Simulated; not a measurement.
One run on TiAu (Pmma): collinear moments without spin–orbit coupling

Theory: DFT, PBE, PAW with the program's default frozen-core files, scalar-relativistic.

Command: `dft run input.yaml --threads 2 --pin off --max-ram 6144MiB --backend cpu --events-out ev --progress --plain --runs-dir out`

```yaml
crystal:
  lattice:
    - [4.61507137, 0.0, 0.0]
    - [0.0, 2.9551944, 0.0]
    - [0.0, 0.0, 4.947513]
  atoms:
    - { symbol: Ti, position: [0.25, 0.0, 0.82019051], spin: 1.0 }
    - { symbol: Ti, position: [0.75, 0.0, 0.17980949], spin: 1.0 }
    - { symbol: Au, position: [0.25, 0.5, 0.32411048] }
    - { symbol: Au, position: [0.75, 0.5, 0.67588952] }
magnetization:
  spin_polarized: true
kpoints:
  mp_grid: { grid: [6, 9, 6] }
scf:
  occupations: { method: fermi_dirac, width: 0.05 }
  lower_state_search: "off"
hamiltonian:
  xc: pbe
  pseudopotentials: { kind: paw }
output:
  forces: true
  stress: true
  eigenvalues: true
```

Output:

```
Engine: dft
Pseudopotentials: kind: paw
Pseudopotential: Ti, paw, valence charge 12, recommended cutoff 420 eV (normal), Ti.paw
Pseudopotential: Au, paw, valence charge 19, recommended cutoff 420 eV (normal), Au.paw
Functional definition: PBE
  parameter kappa = 0.804
  parameter beta = 0.06672455060314922
  exchange = pbe_x(kappa = kappa, mu = beta*pi^2/3)
  correlation = pbe_c(beta = beta)
Crystal: 4 atoms, lattice volume = 67.476 Å³
Basis set: ecut = 420 eV, 1311 PW (Γ), exchange–correlation on 64×40×72 points (8 copies of the dense FFT grid, shifted against one another)
Bands: 39, of which v1, the nominal top of the filled ones, is band 31 counted from 1 (30 counted from 0)
Symmetry: 8 space group operations
Space group: Pmma (ITA 51), of the structure as read, at distance tolerance 4.1e-5 Å
Magnetic group: BNS 51.289 (UNI 387), of the structure as read, at distance tolerance 4.1e-5 Å
k-points: 80 of 324
Non-local potential: Ti, projectors of the file, l = 0: 3, l = 1: 2, l = 2: 3, l = 3: 1
Non-local potential: Au, projectors of the file, l = 0: 3, l = 1: 2, l = 2: 2, l = 3: 1
PAW form: soft (Blöchl's): semilocal exchange-correlation on the pseudo side does not see the compensation charge
PAW one-centre angular grid: Ti, 590 points (default); XC on 64 Gauss nodes
PAW one-centre angular grid: Au, 590 points (default); XC on 64 Gauss nodes
Initial density: superposition of atomic densities (chi_scale 0.1, normalization cell, long waves kept (reshape's long-wave potential 0.01 eV rms))
Starting moments: Σ|m| = 2 μB on 2 of 4 sites
Initial wavefunctions: pseudopotential atomic-orbital guess
Functional: x = pbe(κ = 0.804, μ = 0.2195149727645171), c = pbe(β = 0.06672455060314922)
SCF iter   1: F=—  HF=-31328.302936 eV  |F-HF|=—  |Δ(HF+E_count)|=         —  Δρ=2.93e-1 (↑2.81e-1 ↓2.93e-1)  dr2=4.53e2  dr2_m=1.76e-1  M=0.946 μB ∫|m|=1.616 μB  β_m=0.30  ethr=3.10e-3  ⟨swp⟩=4.1  Hψ=19038  notcnv=0
preconditioner: auto → Kerker (q_TF=auto, 2.690 Å⁻¹)  [metal: Δε(μ)=0.008 eV  Ē_g=3.870 eV  σ=0.050 eV  W_gap=0.04  n_scr=20 (ndim 8)  ℏωp=24.8 eV  f_vac=0.000  D(μ)=4.38/eV (n_scr^D=42)]
[...]
  E_nonlocal   = 158.130884
  E_hartree    = 2239.513107
  E_xc         = -653.884996
  E_vxc        = -798.328791  (∫ρ·V_xc dr)
  E_paw        = -21504.743477  (= ΣΔE_a)
  E_vpaw       = -1059.433744  (= ΣTr[D̂ρ^β])
  E_aug_tail   = 0.003122  (compensation charges beyond the density's cutoff)
  E_ewald      = -7985.895738
  E_smearing   = -0.024009  (= −TS)
  E_closure    = 0.000000  (closes the sum)
  Σ components = -31299.621527   (vs F -31299.621527, Δ=0.00e0)
--- Forces (eV/Å), atoms counted from 1 ---
  atom   1  Ti     0.00000000     0.00000000    -0.11910224
  atom   2  Ti     0.00000000     0.00000000     0.11910224
  atom   3  Au     0.00000000     0.00000000    -0.07564864
  atom   4  Au     0.00000000     0.00000000     0.07564864
  max |Σ_I F_I| component: 1.39e-17 eV/Å
--- Stress (GPa, compression-positive) ---
        1.672143       0.000000       0.000000
        0.000000       2.465913       0.000000
        0.000000       0.000000       1.807581
  P = ⅓ Tr σ = 1.9819 GPa (19.819 kbar)
--- Band table (eV; the first three rows and the last of 160) ---
  k-point 0 ↑: bands = ["-88.5801", "-88.5763", "-40.0378", "-40.0107", "-39.9767", "-39.9691", "-39.9096", "-39.9005", "-39.7759", "-39.7329", "-16.1384", "-16.0762", "-15.9582", "-15.9256", "-15.8722", "-15.8410", "8.8445", "11.1433", "11.2344", "11.3792", "11.5101", "13.0916", "13.1984", "13.2714", "13.7045", "13.8064", "13.9026", "14.8102", "16.2945", "16.9002", "17.1827", "17.2245", "17.2935" …
  k-point 1 ↑: bands = ["-88.5801", "-88.5763", "-40.0377", "-40.0122", "-39.9835", "-39.9693", "-39.9096", "-39.9005", "-39.7686", "-39.7317", "-16.1375", "-16.0752", "-15.9622", "-15.9266", "-15.8723", "-15.8411", "9.0370", "11.1682", "11.3101", "11.4095", "11.5973", "13.1146", "13.1150", "13.3314", "13.6453", "13.7317", "13.8764", "14.3721", "16.3144", "16.8389", "17.1029", "17.1205", "17.2130" …
  k-point 2 ↑: bands = ["-88.5801", "-88.5763", "-40.0374", "-40.0142", "-39.9970", "-39.9695", "-39.9095", "-39.9006", "-39.7540", "-39.7303", "-16.1357", "-16.0729", "-15.9705", "-15.9286", "-15.8726", "-15.8415", "9.5467", "11.0858", "11.4307", "11.6005", "11.8194", "12.7621", "13.1664", "13.2789", "13.4657", "13.7256", "13.7793", "13.8183", "16.2952", "16.7378", "16.9403", "16.9952", "17.1281" …
  k-point 79 ↓: bands = ["-88.5536", "-88.5536", "-39.9973", "-39.9973", "-39.9581", "-39.9581", "-39.9369", "-39.9369", "-39.0444", "-39.0444", "-15.4443", "-15.4443", "-15.4235", "-15.4235", "-15.2125", "-15.2125", "11.2582", "11.2582", "11.5838", "11.5838", "12.5104", "12.5104", "12.5923", "12.5923", "14.3159", "14.3159", "16.0128", "16.0128", "17.4830", "17.4830", "18.2658", "18.2658", "19.004 …
```

Site moments (μB): Ti1 0.74, Ti2 0.74, Au3 0.03, Au4 0.03. Cell moment 1.85 μB.

The magnetic group in the log treats spin as a scalar label, without spin–orbit coupling.

The runs typed with the search for lower states off end where their start leads. The magnetic state is the one that this cell and start allow. It needn't be the compound's measured order, which may need a larger cell or be absent.

It took 24 s on 2 threads of Arm Neoverse V1, on a shared host, peak memory 0.55 GiB.
